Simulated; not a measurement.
**AlIr: energy and pressure over a range of volumes**

The task here is to estimate one member of a computed series from the others.

Method: DFT PBE, scalar-relativistic.

### Starting point

It takes space group Pm-3m (No. 221, cubic). The conventional cell has a = 2.995 Å, b = 2.995 Å, c = 2.995 Å, α = 90.00°, β = 90.00°, γ = 90.00°. Al (site symmetry m-3m) has 8 Ir at 2.59 Å as nearest neighbours. Ir (site symmetry m-3m) has 8 Al at 2.59 Å as nearest neighbours.

As a file:

```xyz
2
Lattice="2.9946 0.0000 0.0000 0.0000 2.9946 0.0000 0.0000 0.0000 2.9946" Properties=species:S:1:pos:R:3 pbc="T T T"
Al    0.0000    0.0000    0.0000
Ir    1.4973    1.4973    1.4973
```

Structure from a Materials Project entry, not relaxed further.

Atoms are numbered in the order of the input: Al1, Ir2.

Set-up of the first run:

input.yaml

```yaml
crystal:
  lattice:
    - [2.9540829313, 0.0, 0.0]
    - [0.0, 2.9540829313, 0.0]
    - [0.0, 0.0, 2.9540829313]
  atoms:
    - { symbol: Al, position: [0.0, 0.0, 0.0] }
    - { symbol: Ir, position: [0.5, 0.5, 0.5] }
kpoints:
  mp_grid: { grid: [14, 14, 14] }
scf:
  occupations: { method: fermi_dirac, width: 0.05 }
hamiltonian:
  xc: pbe
  pseudopotentials: { kind: all_electron, lapw: { basis_error: 0.0005 } }
output:
  forces: true
  stress: true
  eigenvalues: true
```

Launch:

```console
dft run input.yaml --threads 1 --pin off --max-ram 2048MiB --backend cpu --events-out ev --progress --plain --runs-dir out
```

Among the steps run: Volume × 0.96, LAPW; Volume × 0.96, PAW; Volume × 0.96, crystal datasets; Volume × 0.98, LAPW; Volume × 0.98, PAW; Volume × 1.02, LAPW; Volume × 1.02, PAW; Volume × 1.04, LAPW; Volume × 1.04, PAW; Volume × 1.04, crystal datasets.

One of the session's tables, all rows but one given; the rest of the session is left out.

| method | volume (Å³/atom) | pressure (GPa) |
| --- | --- | --- |
| LAPW | 12.890 | 16.32 |
| LAPW | 13.158 | 10.39 |
| LAPW | 13.427 | ? |
| LAPW | 13.695 | 0.29 |
| LAPW | 13.964 | -3.99 |
| PAW | 12.890 | 16.38 |
| PAW | 13.158 | 10.43 |
| PAW | 13.427 | 5.09 |
| PAW | 13.695 | 0.31 |
| PAW | 13.964 | -3.98 |
| crystal datasets | 12.890 | 16.32 |
| crystal datasets | 13.427 | 5.07 |
| crystal datasets | 13.964 | -3.99 |

**Question.** Estimate the row for LAPW, 13.427.

The run gave: pressure (GPa): 5.06. In the column «pressure (GPa)» it lies between PAW, 13.695 (0.31) and crystal datasets, 13.427 (5.07).

Caveats from the session: Spin-orbit coupling is left out, though the cell holds Ir; in elements this heavy it can shift bands and gaps by tenths of an eV. Warnings in the runs' records: gradients without spin orbit, crystal datasets made.

Timing: 13 timed runs behind this (inputs of 2 atoms) took 2.2 to 24 s of wall time each (median 13 s), on one thread of Intel Xeon Platinum 8581C (Emerald Rapids). The hosts were shared with other jobs. The program was a development build.
